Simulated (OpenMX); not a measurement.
# Zr (P6_3/mmc) in OpenMX: a series of runs

The runs below take Zr through band structure, single point, equation of state, with PBE.

All numbers are computed with OpenMX 3.8.5; they aren't measurements. Logs are shortened: lines on timing, memory, paths and dates and some standing lists are left out, and cuts for length are marked.

## Step 1: Starting point

It takes space group P6_3/mmc (No. 194, hexagonal). The conventional cell has a = 3.232 Å, b = 3.232 Å, c = 5.147 Å, α = 90.00°, β = 90.00°, γ = 120.00°. Zr (site symmetry -6m2) has 12 Zr at 3.18 to 3.23 Å as nearest neighbours.

## Step 2: Band structure, PBE

Input file Zr.dat:

```
System.CurrrentDirectory             ./
System.Name                          Zr
DATA.PATH                            ./DFT_DATA13
level.of.stdout                      1
level.of.fileout                     1
Species.Number                       1
<Definition.of.Atomic.Species
  Zr  Zr7.0-s3p2d2f1         Zr_PBE13
Definition.of.Atomic.Species>

Atoms.Number                         2
Atoms.SpeciesAndCoordinates.Unit     FRAC
<Atoms.SpeciesAndCoordinates
    1  Zr    0.6666666667    0.3333333333    0.7500000000   6.000  6.000
    2  Zr    0.3333333333    0.6666666667    0.2500000000   6.000  6.000
Atoms.SpeciesAndCoordinates>

Atoms.UnitVectors.Unit               Ang
<Atoms.UnitVectors
     3.2320000000    0.0000000000    0.0000000000
    -1.6160000000    2.7989941050    0.0000000000
     0.0000000000    0.0000000000    5.1470000000
Atoms.UnitVectors>

scf.XcType                           GGA-PBE
scf.SpinPolarization                 off
scf.ElectronicTemperature            580.226
scf.energycutoff                     400.0
scf.maxIter                          100
scf.EigenvalueSolver                 band
scf.Kgrid                            9 9 5
scf.Mixing.Type                      rmm-diisk
scf.Init.Mixing.Weight               0.05
scf.Min.Mixing.Weight                0.001
scf.Max.Mixing.Weight                0.3
scf.Mixing.History                   25
scf.Mixing.StartPulay                8
scf.criterion                        1.0e-8
scf.stress.tensor                    on
MD.Type                              nomd
Band.dispersion                      on
Band.Nkpath                          9
<Band.kpath
   17   0.000000  0.000000  0.000000    0.500000  0.000000  0.000000  G M
   10   0.500000  0.000000  0.000000    0.333333  0.333333  0.000000  M K
   20   0.333333  0.333333  0.000000    0.000000  0.000000  0.000000  K G
    9   0.000000  0.000000  0.000000    0.000000  0.000000  0.500000  G A
   17   0.000000  0.000000  0.500000    0.500000  0.000000  0.500000  A L
   10   0.500000  0.000000  0.500000    0.333333  0.333333  0.500000  L H
   20   0.333333  0.333333  0.500000    0.000000  0.000000  0.500000  H A
    9   0.500000  0.000000  0.500000    0.500000  0.000000  0.000000  L M
    9   0.333333  0.333333  0.000000    0.333333  0.333333  0.500000  K H
Band.kpath>
```

Potentials or basis: OpenMX 2013 PBE set, Zr7.0-s3p2d2f1, grid cutoff 400 Ry.

Started as:

```bash
$ openmx Zr.dat -nt 1 > Zr.std
```

Zr.out:

```text
Required cutoff energy (Ryd) for 3D-grids = 400.0000
      Used cutoff energy (Ryd) for 3D-grids = 432.1497, 432.1497, 414.0710
  Num. of grids of a-, b-, and c-axes = 35, 35, 63

  Num.Grid1.    35
  Num.Grid2.    35
  Num.Grid3.    63

  Cell_Volume =    314.212900326806 (Bohr^3)
  GridVol     =      0.004071433759 (Bohr^3)
  Cell vectors (bohr) of the grid cell (gtv)
    gtv_a =  0.174502697002,  0.000000000000,  0.000000000000
    gtv_b = -0.087251348501,  0.151123768631,  0.000000000000
    gtv_c =  0.000000000000,  0.000000000000,  0.154387613702
    |gtv_a| =  0.174502697002
    |gtv_b| =  0.174502697001
    |gtv_c| =  0.154387613702

***********************************************************

***********************************************************
                  SCF history at MD= 1
***********************************************************

   SCF=   1  NormRD=  1.000000000000  Uele= -23.885969717134
   SCF=   2  NormRD=  0.489744765187  Uele= -23.911557390517
   SCF=   3  NormRD=  0.454395649034  Uele= -23.937477643481
   SCF=   4  NormRD=  0.306115898750  Uele= -24.045498038675
   SCF=   5  NormRD=  0.208951754571  Uele= -24.111386217845
   SCF=   6  NormRD=  0.144380780195  Uele= -24.151554342910
   SCF=   7  NormRD=  0.100816722169  Uele= -24.176058820549
   SCF=   8  NormRD=  0.070999149737  Uele= -24.191032273626
   SCF=   9  NormRD=  0.003778800732  Uele= -24.215705500522
   SCF=  10  NormRD=  0.000280366104  Uele= -24.215195015453
   SCF=  11  NormRD=  0.000019629110  Uele= -24.215162748823
   SCF=  12  NormRD=  0.000002011542  Uele= -24.215159005778
   SCF=  13  NormRD=  0.000000828865  Uele= -24.215159509931
   SCF=  14  NormRD=  0.000000997908  Uele= -24.215159546578
   SCF=  15  NormRD=  0.000000362844  Uele= -24.215159563745
   SCF=  16  NormRD=  0.000000021050  Uele= -24.215159563861

***********************************************************
        Total energy (Hartree) at MD = 1
***********************************************************

  Uele.        -24.215159563861

  Ukin.         28.973636239439
  UH0.       -1083.583627388262
  UH1.           0.005587868643
  Una.         -53.026434128327
  Unl.          16.328513693364
  Uxc0.         -7.662040338492
  Uxc1.         -7.662040338492
  Ucore.      1009.808980848678
  Uhub.          0.000000000000
  Ucs.           0.000000000000
  Uzs.           0.000000000000
  Uzo.           0.000000000000
  Uef.           0.000000000000
  UvdW           0.000000000000
  Utot.        -96.817423543449

  Note:
[... 19 lines left out ...]
  (see also PRB 72, 045121(2005) for the energy contributions)

  Chemical potential (Hartree)      -0.197400118096

***********************************************************
           Eigenvalues (Hartree) of SCF KS-eq.
***********************************************************

   Chemical Potential (Hatree) =  -0.19740011809646
   Number of States            =  23.99999999999990
   Eigenvalues
              Up-spin           Down-spin

   kloop=0
   k1=  -0.44444 k2=  -0.44445 k3=  -0.40000

    1   -1.98415202851659  -1.98415202851659
    2   -1.98365641620397  -1.98365641620397
    3   -1.19953508907438  -1.19953508907438
    4   -1.19741885842075  -1.19741885842075
    5   -1.18041682741703  -1.18041682741703
    6   -1.17720109681654  -1.17720109681654
[... 12 lines left out ...]
   19    0.01400933810436   0.01400933810436
   20    0.03492353436561   0.03492353436561
   [... 32 higher levels ...]

   kloop=1
   k1=  -0.44444 k2=  -0.44445 k3=  -0.20000

    1   -1.98454455973880  -1.98454455973880
    2   -1.98324711637194  -1.98324711637194
    3   -1.19830235968636  -1.19830235968636
    4   -1.19287172082993  -1.19287172082993
    5   -1.18418620770470  -1.18418620770470
    6   -1.17904283411906  -1.17904283411906
[... 12 lines left out ...]
   19    0.01960828938704   0.01960828938704
   20    0.05236502101633   0.05236502101633
   [... 32 higher levels ...]

   [... 200 further k-points ...]

   kloop=202
[... 40 lines left out ...]
  dxz         0    0.231863215  0.231863215   0.463726430   0.000000000
  dyz         0    0.231811070  0.231811070   0.463622140   0.000000000
   sum over m      1.297819362  1.297819362   2.595638724   0.000000000
  d3z^2-r^2   1   -0.007577016 -0.007577016  -0.015154033   0.000000000
  dx^2-y^2    1   -0.008120404 -0.008120404  -0.016240807   0.000000000
  dxy         1   -0.008073231 -0.008073231  -0.016146461   0.000000000
  dxz         1   -0.007877081 -0.007877081  -0.015754162   0.000000000
  dyz         1   -0.007887178 -0.007887178  -0.015774356   0.000000000
   sum over m     -0.039534910 -0.039534910  -0.079069819   0.000000000
   sum over m+mul  1.258284452  1.258284452   2.516568904   0.000000000
  f5z^2-3r^2  0    0.024036967  0.024036967   0.048073933   0.000000000
  f5xz^2-xr^2 0    0.006553962  0.006553962   0.013107923   0.000000000
  f5yz^2-yr^2 0    0.006552410  0.006552410   0.013104820   0.000000000
  fzx^2-zy^2  0    0.012721383  0.012721383   0.025442765   0.000000000
  fxyz        0    0.012731276  0.012731276   0.025462552   0.000000000
  fx^3-3*xy^2 0    0.004435593  0.004435593   0.008871186   0.000000000
  f3yx^2-y^3  0    0.023095660  0.023095660   0.046191320   0.000000000
   sum over m      0.090127249  0.090127249   0.180254499   0.000000000
   sum over m+mul  0.090127249  0.090127249   0.180254499   0.000000000

    2   Zr          Up spin      Down spin     Sum           Diff
            multiple
  s           0    1.001027027  1.001027027   2.002054054   0.000000000
   sum over m      1.001027027  1.001027027   2.002054054   0.000000000
  s           1    0.320259448  0.320259448   0.640518896   0.000000000
   sum over m      0.320259448  0.320259448   0.640518896   0.000000000
  s           2    0.006586114  0.006586114   0.013172227   0.000000000
   sum over m      0.006586114  0.006586114   0.013172227   0.000000000
   sum over m+mul  1.327872589  1.327872589   2.655745177   0.000000000
  px          0    0.996863850  0.996863850   1.993727701   0.000000000
  py          0    0.996825290  0.996825290   1.993650580   0.000000000
  pz          0    0.996091039  0.996091039   1.992182078   0.000000000
   sum over m      2.989780180  2.989780180   5.979560359   0.000000000
  px          1    0.116060762  0.116060762   0.232121524   0.000000000
  py          1    0.116070522  0.116070522   0.232141043   0.000000000
  pz          1    0.101804243  0.101804243   0.203608487   0.000000000
   sum over m      0.333935527  0.333935527   0.667871054   0.000000000
   sum over m+mul  3.323715706  3.323715706   6.647431413   0.000000000
  d3z^2-r^2   0    0.287959191  0.287959191   0.575918381   0.000000000
  dx^2-y^2    0    0.272799807  0.272799807   0.545599615   0.000000000
  dxy         0    0.273386085  0.273386085   0.546772170   0.000000000
  dxz         0    0.231863216  0.231863216   0.463726432   0.000000000
  dyz         0    0.231811071  0.231811071   0.463622143   0.000000000
   sum over m      1.297819371  1.297819371   2.595638741   0.000000000
  d3z^2-r^2   1   -0.007577016 -0.007577016  -0.015154033   0.000000000
  dx^2-y^2    1   -0.008120404 -0.008120404  -0.016240807   0.000000000
  dxy         1   -0.008073231 -0.008073231  -0.016146461   0.000000000
  dxz         1   -0.007877081 -0.007877081  -0.015754162   0.000000000
  dyz         1   -0.007887178 -0.007887178  -0.015774356   0.000000000
   sum over m     -0.039534910 -0.039534910  -0.079069820   0.000000000
   sum over m+mul  1.258284461  1.258284461   2.516568921   0.000000000
  f5z^2-3r^2  0    0.024036967  0.024036967   0.048073933   0.000000000
  f5xz^2-xr^2 0    0.006553962  0.006553962   0.013107923   0.000000000
  f5yz^2-yr^2 0    0.006552410  0.006552410   0.013104820   0.000000000
  fzx^2-zy^2  0    0.012721383  0.012721383   0.025442765   0.000000000
  fxyz        0    0.012731276  0.012731276   0.025462552   0.000000000
  fx^3-3*xy^2 0    0.004435593  0.004435593   0.008871186   0.000000000
  f3yx^2-y^3  0    0.023095660  0.023095660   0.046191320   0.000000000
   sum over m      0.090127250  0.090127250   0.180254499   0.000000000
   sum over m+mul  0.090127250  0.090127250   0.180254499   0.000000000

***********************************************************
       xyz-coordinates (Ang) and forces (Hartree/Bohr)
***********************************************************

<coordinates.forces
  2
    1    Zr     1.61600   0.93300   3.86025   0.000046962919 -0.000079696599  0.000109412174
    2    Zr    -0.00000   1.86600   1.28675  -0.000046962918  0.000079696599 -0.000109412174
coordinates.forces>

***********************************************************
       Fractional coordinates of the final structure
***********************************************************

     1     Zr     0.66666666670000   0.33333333330000   0.75000000000000
     2     Zr     0.33333333330000   0.66666666670000   0.25000000000000
```

It took 91 s on 1 thread of Arm Neoverse V2, shared host; peak memory 0.79 GiB.

What came out:

* Free energy: -2634.5522 eV
* Pressure: 0.7 GPa
* Largest force: 0.007 eV/Å
* Band gap along the path: none (metal or under the smearing width)

Forces on the atoms (eV/Å):
```
Zr   0.002 -0.004  0.006
Zr  -0.002  0.004 -0.006
```

Levels at the corners of the path, in eV from the Fermi level:
| point | band 8 | band 9 | band 10 | band 11 | band 12 | band 13 | band 14 | band 15 | band 16 | band 17 |
| --- | --- | --- | --- | --- | --- | --- | --- | --- | --- | --- |
| Γ | -26.36 | -5.64 | -3.03 | 0.86 | 0.87 | 1.02 | 1.12 | 1.56 | 1.57 | 2.14 |
| M | -26.47 | -2.56 | -2.51 | -2.15 | -0.24 | 0.53 | 0.76 | 1.46 | 4.88 | 5.28 |
| K | -26.74 | -2.11 | -1.38 | -1.38 | -1.15 | 0.24 | 0.24 | 1.80 | 4.30 | 4.30 |
| Γ | -26.36 | -5.64 | -3.03 | 0.86 | 0.87 | 1.02 | 1.12 | 1.56 | 1.57 | 2.14 |
| A | -26.43 | -3.94 | -3.94 | 0.03 | 0.03 | 0.77 | 0.77 | 0.78 | 0.78 | 3.94 |
| L | -26.60 | -2.86 | -2.86 | -1.06 | -1.06 | 1.60 | 1.60 | 2.20 | 2.20 | 5.12 |
| H | -26.53 | -1.44 | -1.44 | -1.29 | -1.29 | -0.06 | -0.06 | 2.03 | 2.03 | 4.39 |
| A|L | -26.43 | -3.94 | -3.94 | 0.03 | 0.03 | 0.77 | 0.77 | 0.78 | 0.78 | 3.94 |
| M|K | -26.47 | -2.56 | -2.51 | -2.15 | -0.24 | 0.53 | 0.76 | 1.46 | 4.88 | 5.28 |
| H | -26.53 | -1.44 | -1.44 | -1.29 | -1.29 | -0.06 | -0.06 | 2.03 | 2.03 | 4.39 |

Caveat: the basis of atomic orbitals isn't converged, which shifts pressures, moduli and gaps.

## Step 3: Single point, PBE, 23.28 Å³/atom

Edit Zr.dat of step 2 so:

```diff
@@ -4,3 +4,3 @@
 level.of.stdout                      1
-level.of.fileout                     1
+level.of.fileout                     0
 Species.Number                       1
@@ -38,16 +38,2 @@
 scf.criterion                        1.0e-8
-scf.stress.tensor                    on
 MD.Type                              nomd
-Band.dispersion                      on
-Band.Nkpath                          9
-<Band.kpath
-   17   0.000000  0.000000  0.000000    0.500000  0.000000  0.000000  G M
-   10   0.500000  0.000000  0.000000    0.333333  0.333333  0.000000  M K
-   20   0.333333  0.333333  0.000000    0.000000  0.000000  0.000000  K G
-    9   0.000000  0.000000  0.000000    0.000000  0.000000  0.500000  G A
-   17   0.000000  0.000000  0.500000    0.500000  0.000000  0.500000  A L
-   10   0.500000  0.000000  0.500000    0.333333  0.333333  0.500000  L H
-   20   0.333333  0.333333  0.500000    0.000000  0.000000  0.500000  H A
-    9   0.500000  0.000000  0.500000    0.500000  0.000000  0.000000  L M
-    9   0.333333  0.333333  0.000000    0.333333  0.333333  0.500000  K H
-Band.kpath>
```

Potentials or basis: OpenMX 2013 PBE set, Zr7.0-s3p2d2f1, fixed grid of 35 × 35 × 63 points.

Started as:

```bash
$ openmx Zr.dat -nt 1 > Zr.std
```

It took 80 s on 1 thread of Arm Neoverse V2, shared host; peak memory 0.78 GiB.

It converged, with:

```
Free energy            : -2634.5522 eV
Largest force          : 0.007 eV/Å
Band gap on the k mesh : none (metal or under the smearing width)
```

Caveat: the basis of atomic orbitals isn't converged, which shifts pressures, moduli and gaps.

## Step 4: Single point, PBE, 22.82 Å³/atom (volume scaled by 0.98)

Edit Zr.dat of step 3 so:

```diff
@@ -19,5 +19,5 @@
 <Atoms.UnitVectors
-     3.2320000000    0.0000000000    0.0000000000
-    -1.6160000000    2.7989941050    0.0000000000
-     0.0000000000    0.0000000000    5.1470000000
+     3.2103080712    0.0000000000    0.0000000000
+    -1.6051540356    2.7802083436    0.0000000000
+     0.0000000000    0.0000000000    5.1124553350
 Atoms.UnitVectors>
@@ -27,3 +27,2 @@
 scf.ElectronicTemperature            580.226
-scf.energycutoff                     400.0
 scf.maxIter                          100
@@ -39 +38,3 @@
 MD.Type                              nomd
+scf.Ngrid                            35 35 63
+scf.energycutoff                     400.0
```

Started as:

```bash
$ openmx Zr.dat -nt 1 > Zr.std
```

It took 81 s on 1 thread of Arm Neoverse V2, shared host; peak memory 0.79 GiB.

It converged, with:

* Free energy: -2634.5422 eV
* Largest force: 0.010 eV/Å
* Band gap on the k mesh: none (metal or under the smearing width)

Caveat: the basis of atomic orbitals isn't converged, which shifts pressures, moduli and gaps.

## Step 5: Single point, PBE, 23.75 Å³/atom (volume scaled by 1.02)

Edit Zr.dat of step 4 so:

```diff
@@ -19,5 +19,5 @@
 <Atoms.UnitVectors
-     3.2103080712    0.0000000000    0.0000000000
-    -1.6051540356    2.7802083436    0.0000000000
-     0.0000000000    0.0000000000    5.1124553350
+     3.2534045973    0.0000000000    0.0000000000
+    -1.6267022986    2.8175310300    0.0000000000
+     0.0000000000    0.0000000000    5.1810870861
 Atoms.UnitVectors>
```

Started as:

```bash
$ openmx Zr.dat -nt 1 > Zr.std
```

Run time: 75 s. Hardware: 1 thread of Arm Neoverse V2, shared host; peak memory 0.78 GiB.

The run converged. Its results:

```
Free energy            : -2634.5505 eV
Largest force          : 0.007 eV/Å
Band gap on the k mesh : none (metal or under the smearing width)
```

Caveat: the basis of atomic orbitals isn't converged, which shifts pressures, moduli and gaps.

## Step 6: Single point, PBE, 22.35 Å³/atom (volume scaled by 0.96)

Edit Zr.dat of step 5 so:

```diff
@@ -19,5 +19,5 @@
 <Atoms.UnitVectors
-     3.2534045973    0.0000000000    0.0000000000
-    -1.6267022986    2.8175310300    0.0000000000
-     0.0000000000    0.0000000000    5.1810870861
+     3.1883189697    0.0000000000    0.0000000000
+    -1.5941594848    2.7611652231    0.0000000000
+     0.0000000000    0.0000000000    5.0774374186
 Atoms.UnitVectors>
```

Potentials or basis: OpenMX 2013 PBE set, Zr7.0-s3p2d2f1, fixed grid of 35 × 35 × 63 points.

Started as:

```bash
$ openmx Zr.dat -nt 1 > Zr.std
```

Wall time 81 s (1 thread of Arm Neoverse V2, shared host); peak memory 0.8 GiB.

The run converged. Its results:

| Quantity | Value |
| --- | --- |
| Free energy | -2634.5194 eV |
| Largest force | 0.006 eV/Å |
| Band gap on the k mesh | none (metal or under the smearing width) |

Caveat: the basis of atomic orbitals isn't converged, which shifts pressures, moduli and gaps.

## Step 7: Single point, PBE, 24.21 Å³/atom (volume scaled by 1.04)

Edit Zr.dat of step 6 so:

```diff
@@ -19,5 +19,5 @@
 <Atoms.UnitVectors
-     3.1883189697    0.0000000000    0.0000000000
-    -1.5941594848    2.7611652231    0.0000000000
-     0.0000000000    0.0000000000    5.0774374186
+     3.2745311931    0.0000000000    0.0000000000
+    -1.6372655966    2.8358271987    0.0000000000
+     0.0000000000    0.0000000000    5.2147314515
 Atoms.UnitVectors>
```

Started as:

```bash
$ openmx Zr.dat -nt 1 > Zr.std
```

Wall time 77 s (1 thread of Arm Neoverse V2, shared host); peak memory 0.77 GiB.

The run converged. Its results:

```yaml
Free_energy: -2634.5382 eV
Largest_force: 0.011 eV/Å
Band_gap_on_the_k_mesh: none (metal or under the smearing width)
```

Caveat: the basis of atomic orbitals isn't converged, which shifts pressures, moduli and gaps.

## Step 8: Single point, PBE, 21.88 Å³/atom (volume scaled by 0.94)

Edit Zr.dat of step 7 so:

```diff
@@ -19,5 +19,5 @@
 <Atoms.UnitVectors
-     3.2745311931    0.0000000000    0.0000000000
-    -1.6372655966    2.8358271987    0.0000000000
-     0.0000000000    0.0000000000    5.2147314515
+     3.1660223034    0.0000000000    0.0000000000
+    -1.5830111517    2.7418557436    0.0000000000
+     0.0000000000    0.0000000000    5.0419297016
 Atoms.UnitVectors>
```

Started as:

```bash
$ openmx Zr.dat -nt 1 > Zr.std
```

Run time: 82 s. Hardware: 1 thread of Arm Neoverse V2, shared host; peak memory 0.81 GiB.

It converged, with:

| Property | Result |
| --- | --- |
| Free energy | -2634.4827 eV |
| Largest force | 0.007 eV/Å |
| Band gap on the k mesh | none (metal or under the smearing width) |

Caveat: the basis of atomic orbitals isn't converged, which shifts pressures, moduli and gaps.

## Step 9: Single point, PBE, 24.68 Å³/atom (volume scaled by 1.06)

Edit Zr.dat of step 8 so:

```diff
@@ -19,5 +19,5 @@
 <Atoms.UnitVectors
-     3.1660223034    0.0000000000    0.0000000000
-    -1.5830111517    2.7418557436    0.0000000000
-     0.0000000000    0.0000000000    5.0419297016
+     3.2953886421    0.0000000000    0.0000000000
+    -1.6476943210    2.8538902793    0.0000000000
+     0.0000000000    0.0000000000    5.2479471970
 Atoms.UnitVectors>
```

Potentials or basis: OpenMX 2013 PBE set, Zr7.0-s3p2d2f1, fixed grid of 35 × 35 × 63 points.

Started as:

```bash
$ openmx Zr.dat -nt 1 > Zr.std
```

It took 76 s on 1 thread of Arm Neoverse V2, shared host; peak memory 0.76 GiB.

The run converged. Its results:

```
Free energy            : -2634.5159 eV
Largest force          : 0.006 eV/Å
Band gap on the k mesh : none (metal or under the smearing width)
```

Caveat: the basis of atomic orbitals isn't converged, which shifts pressures, moduli and gaps.

## Step 10: Equation of state, PBE

This step only gathers the single runs of the series.

It converged, with:

```yaml
Equilibrium_volume: 23.44 Å³/atom
Bulk_modulus_at_fixed_shape_and_positions: 98 GPa
Pressure_derivative_of_the_bulk_modulus: 3.4
```

Energy against volume, from the lowest point:
```csv
volume (Å³/atom),energy (meV/atom)
21.884,34.72
22.350,16.38
22.815,4.99
23.281,0.00
23.746,0.82
24.212,7.00
24.678,18.12
```

Caveat: volumes in these bases differ from converged ones by about 1 %, for some elements by several; the cell was scaled at fixed shape and fractional positions, which overstates the stiffness of a crystal with free parameters, most of all of layers and chains; the basis of atomic orbitals isn't converged, which shifts pressures, moduli and gaps.
